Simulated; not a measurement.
An input for a plane-wave PAW code:

```yaml
crystal:
  lattice:
    - [3.015162994, 0.0, 0.0]
    - [-1.507581497, 2.6112077494, 0.0]
    - [0.0, 0.0, 3.3791151375]
  atoms:
    - { symbol: B, position: [0.3333333333, 0.6666666667, 0.5] }
    - { symbol: B, position: [0.6666666667, 0.3333333333, 0.5] }
    - { symbol: W, position: [0.0, 0.0, 0.0] }
basis:
  ecutwfc: 420
  ecutrho_ratio: 4
kpoints:
  mp_grid: { grid: [10, 10, 8] }
hamiltonian:
  xc: pbe
scf:
  occupations: { method: gaussian, width: 0.05 }
output:
  forces: true
  stress: true
  eigenvalues: true
relax:
  f_tol: 0.01
  max_steps: 30
  cell: { stress_tol: 0.04 }
```

Launched as:
```sh
dft run input.yaml --threads 8 --pin off --max-ram 12288MiB --backend cpu --events-out ev --progress --plain --runs-dir out
```

The chain of runs began from a cell as deposited in COD, expanded in volume. The relaxation kept the space group but changed the cell's proportions, one axis by 7 % at equal volume, so the results may not describe the measured structure.

Before reading the output: what should come out?

Final volume 8.86 Å³/atom, energy lowered by 0.1 meV/atom, pressure 0.0 GPa, gap on the mesh zero (metallic) (PBE, scalar-relativistic).

Output, machine lines left out:

```
Pseudopotentials: kind: paw
Pseudopotential: B, paw, valence charge 3, recommended cutoff 420 eV (normal), B.paw
Pseudopotential: W, paw, valence charge 14, recommended cutoff 420 eV (normal), W.paw
Crystal: 3 atoms, lattice volume = 26.605 Å³
Basis set: ecut = 420 eV, 539 PW (Γ), exchange–correlation on 48×48×48 points (8 copies of the dense FFT grid, shifted against one another)
Bands: 14, of which v1, the nominal top of the filled ones, is band 10 counted from 1 (9 counted from 0)
Symmetry: 24 space group operations
Space group: P6/mmm (ITA 191), of the structure as read, at distance tolerance 3.0e-5 Å
k-points: 70 of 800
Initial density: superposition of atomic densities (neutral atoms: chi_scale 0, normalization atom), corrected by the library's trained network
Initial wavefunctions: pseudopotential atomic-orbital guess
Functional: x = pbe(κ = 0.804, μ = 0.21951), c = pbe(β = 0.06672)
```

```
SCF iter   1: F=—  HF=-10696.894807 eV  |F-HF|=—  |Δ(HF+E_count)|=         —  Δρ=4.52e-3  dr2=6.63e-3
SCF iter   2: F=—  HF=-10696.894330 eV  |F-HF|=—  |Δ(HF+E_count)|=   4.76e-4  Δρ=2.77e-3  dr2=3.17e-3
SCF iter   3: F=—  HF=-10696.893578 eV  |F-HF|=—  |Δ(HF+E_count)|=   7.52e-4  Δρ=3.21e-4  dr2=1.01e-5
SCF iter   4: F=—  HF=-10696.893574 eV  |F-HF|=—  |Δ(HF+E_count)|=   4.02e-6  Δρ=7.37e-5  dr2=1.11e-6
SCF iter   5: F=-10696.893574 eV  HF=-10696.893574 eV  |F-HF|=1.02e-10  |Δ(HF+E_count)|=   9.55e-8  Δρ=1.10e-5  dr2=1.24e-8
SCF iter   6: F=-10696.893574 eV  HF=-10696.893574 eV  |F-HF|=1.56e-10  |Δ(HF+E_count)|=   3.15e-9  Δρ=1.53e-6  dr2=4.07e-10
SCF 1 converged in 6 iterations: F = -10696.893574 eV  dr2 = 4.07e-10
relax step   1: F+E_penalty+E_count = -10696.89357413 eV  Δ(F+E_penalty+E_count) = +0.000e0 eV  max|allowed force component| = 1.850e-17 eV/Å  Δτ_max = 0.0000 Å  P = -0.164 GPa  Ω = 26.605 Å³  (6 SCF iters, dr2 threshold 1.00e-7 eV, accepted)
SCF iter   1: F=—  HF=-10696.893952 eV  |F-HF|=—  |Δ(HF+E_count)|=         —  Δρ=4.85e-4  dr2=3.64e-5
SCF iter   2: F=—  HF=-10696.893945 eV  |F-HF|=—  |Δ(HF+E_count)|=   7.47e-6  Δρ=2.28e-4  dr2=5.12e-6
...
SCF 2 converged in 6 iterations: F = -10696.893944 eV  dr2 = 2.10e-13
SCF 3 converged in 6 iterations: F = -10696.893931 eV  dr2 = 2.36e-13
SCF 4 converged in 7 iterations: F = -10696.893941 eV  dr2 = 6.91e-16
...
SCF iter   6: F=-10696.893915 eV  HF=-10696.893915 eV  |F-HF|=1.82e-12  |Δ(HF+E_count)|=  3.64e-12  Δρ=2.94e-9  dr2=2.40e-15
SCF iter   7: F=-10696.893915 eV  HF=-10696.893915 eV  |F-HF|=9.09e-12  |Δ(HF+E_count)|=  3.64e-12  Δρ=8.17e-10  dr2=2.57e-16
SCF iter   8: F=-10696.893915 eV  HF=-10696.893915 eV  |F-HF|=3.64e-12  |Δ(HF+E_count)|=  7.28e-12  Δρ=2.41e-10  dr2=1.47e-17
SCF 5 converged in 8 iterations: F = -10696.893915 eV  dr2 = 1.47e-17
```

```
SCF converged after 8 iterations
Free energy (F): -10696.893915 eV
E sigma→0 (E₀):  -10696.893059 eV
Entropy (-TS):   -0.001711 eV (-0.570 meV/atom)
Fermi energy:    20.387372 eV
--- Forces (eV/Å), atoms counted from 1 ---
  atom   1  B      0.00000000     0.00000000     0.00000000
  atom   2  B      0.00000000     0.00000000     0.00000000
  atom   3  W      0.00000000     0.00000000     0.00000000
--- Stress (GPa, compression-positive) ---
        0.002955       0.000000       0.000000
        0.000000       0.002955       0.000000
        0.000000       0.000000      -0.007844
  P = ⅓ Tr σ = -0.0006 GPa (-0.006 kbar)
--- Relaxed structure (4 steps of the walk, 4 accepted, 1 SCFs on fresh bases) ---
  F+E_penalty+E_count = -10696.89391458 eV   max|allowed force component| = 3.146e-16 eV/Å   (the final SCF, on the basis selected at the relaxed cell)
  cell:  # Å, volume = 26.5806 Å³
    - [3.01905, 0.00000, 0.00000]
    - [-1.50953, 2.61458, 0.00000]
    - [0.00000, 0.00000, 3.36738]
  atoms:
    - { symbol: B, position: [0.33333, 0.66667, 0.50000] }
    - { symbol: B, position: [0.66667, 0.33333, 0.50000] }
    - { symbol: W, position: [0.00000, 0.00000, 0.0] }
```

It took about 21 core-seconds on a shared host.

Total energies depend on the potentials used, so only differences within one code and one set of settings carry meaning.

Spin–orbit coupling, which matters for such heavy elements, is left out.
